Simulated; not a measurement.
## Al₃Cu₂: a faulty run and its cure

Someone meant to compute Al₃Cu₂ with r2SCAN, plane waves and PAW and wrote this input.

```yaml
crystal:
  lattice:
    - [4.0919516368, 0.0, 0.0]
    - [-2.0459758184, 3.5437340685, 0.0]
    - [0.0, 0.0, 4.9927787]
  atoms:
    - { symbol: Al, position: [-0.0037336836, 0.0033181849, 0.0018900355] }
    - { symbol: Al, position: [0.3109743946, 0.7058200178, 0.3641339836] }
    - { symbol: Al, position: [0.6260530595, 0.2997055641, 0.6268790659] }
    - { symbol: Cu, position: [0.3262704158, 0.6149234396, 0.8289161699] }
    - { symbol: Cu, position: [0.6162309826, 0.3008176777, 0.1136595337] }
basis:
  ecutwfc: 500
kpoints:
  mp_grid: { grid: [6, 6, 4] }
hamiltonian:
  xc: r2scan
scf:
  occupations: { method: gaussian, width: 0.1 }
output:
  forces: true
  stress: true
  eigenvalues: true
relax:
  adjacent_minimum: "off"
  f_tol: 0.005
  max_steps: 3
  cell: { stress_tol: 0.05 }
```

Command:

```bash
dft run input.yaml --threads 1 --pin off --max-ram 2560MiB --backend cpu --events-out ev --progress --plain --runs-dir out
```

Output, shortened (HF is the Harris–Foulkes energy, dr2 the density residual in eV):

```text
Initial density: superposition of atomic densities, corrected by the library's trained network
SCF iter   1: HF=-14884.055905 eV  Δρ=2.36e-2  dr2=2.74e-1  dr2_τ=2.00e-2
SCF iter   2: HF=-14884.090577 eV  Δρ=1.60e-2  dr2=9.36e-2  dr2_τ=1.60e-3
SCF iter   3: HF=-14884.056719 eV  Δρ=4.77e-3  dr2=1.82e-2  dr2_τ=6.14e-5
SCF iter   4: HF=-14884.052529 eV  Δρ=1.20e-3  dr2=9.06e-4  dr2_τ=1.22e-5
   ...
SCF 1 converged in 9 iterations: F = -14884.052623 eV  dr2 = 6.11e-8
relax step   1: F+E_penalty+E_count = -14884.05262264 eV  Δ(F+E_penalty+E_count) = +0.000e0 eV  max|allowed force component| = 1.466e0 eV/Å  Δτ_max = 0.0000 Å  P = +4.100 GPa  Ω = 72.399 Å³  (9 SCF iters, dr2 threshold 1.00e-7 eV, accepted)
Crystal: 5 atoms, lattice volume = 71.926 Å³
Basis set: ecut = 500 eV, 1849 PW (Γ), exchange–correlation on 120×120×160 points (64 copies of the dense FFT grid, shifted against one another)
Initial density: handed on by an earlier stage of this run
SCF 2 converged in 9 iterations: F = -14884.451123 eV  dr2 = 3.50e-7
relax step   2: F+E_penalty+E_count = -14884.45112254 eV  Δ(F+E_penalty+E_count) = -3.985e-1 eV  max|allowed force component| = 8.817e-1 eV/Å  Δτ_max = 0.1261 Å  P = +2.493 GPa  Ω = 71.926 Å³  energy of the carried Pulay correction = +9.347e-5 eV  (9 SCF iters, dr2 threshold 5.00e-7 eV, accepted)
Crystal: 5 atoms, lattice volume = 73.305 Å³
Basis set: ecut = 500 eV, 1877 PW (Γ), exchange–correlation on 120×120×160 points (64 copies of the dense FFT grid, shifted against one another)
SCF iter  12: HF=-14884.623660 eV  Δρ=1.52e-6  dr2=1.36e-9  dr2_τ=4.24e-12
SCF iter  13: HF=-14884.623660 eV  Δρ=3.76e-7  dr2=1.26e-10  dr2_τ=5.10e-13
SCF iter  14: F=-14884.623660 eV  HF=-14884.623660 eV  Δρ=1.22e-7  dr2=1.21e-11  dr2_τ=7.67e-14
SCF 3 converged in 14 iterations: F = -14884.623660 eV  dr2 = 1.21e-11
relax step   3: F+E_penalty+E_count = -14884.62365952 eV  Δ(F+E_penalty+E_count) = -1.725e-1 eV  max|allowed force component| = 1.163e-1 eV/Å  Δτ_max = 0.1245 Å  P = -0.383 GPa  Ω = 73.305 Å³  energy of the carried Pulay correction = -1.774e-4 eV  (14 SCF iters, accepted)
Step failed. What follows is not a result of the run: it is the report of the last solve that finished, which converged after 14 SCF iterations.
Free energy (F): -14884.623660 eV
E sigma→0 (E₀):  -14884.621061 eV
Entropy (-TS):   -0.005197 eV (-1.039 meV/atom)
Fermi energy:    11.072270 eV
--- Forces (eV/Å), atoms counted from 1 ---
  atom   1  Al    -0.02634149    -0.06119474    -0.00079689
  atom   2  Al    -0.05486481    -0.11632941    -0.02051600
  atom   3  Al     0.06774998     0.09203332    -0.02259356
  atom   4  Cu     0.00248724     0.10445834     0.07900810
  atom   5  Cu     0.01096808    -0.01896695    -0.03510020
--- Stress (GPa, compression-positive) ---
       -0.307608      -1.136618       2.178203
       -1.136618      -0.126606      -0.739175
        2.178203      -0.739175      -0.808513
  P = ⅓ Tr σ = -0.4142 GPa (-4.142 kbar)
```

Question: What is the cause?
A. Starting moments far too small
B. A smearing that washes the moments out
C. An atom listed twice
D. A relaxation cut at too few steps
E. A Hubbard U on a species that isn't in the cell

Answer: D. Forces or stress still stood over their tolerances at the last step allowed. The cure is more steps.

The change to the input:

```diff
 relax:
-  max_steps: 3
+  max_steps: 100
```

Result of the mended run: a pressure of 0.01 GPa, a largest force of 0.003 eV/Å, no gap.

The mended run took 9.1 min on 1 thread of Intel(R) Xeon(R) Processor @ 2.50GHz (Skylake/Cascade Lake), on a shared host, peak memory 0.58 GiB.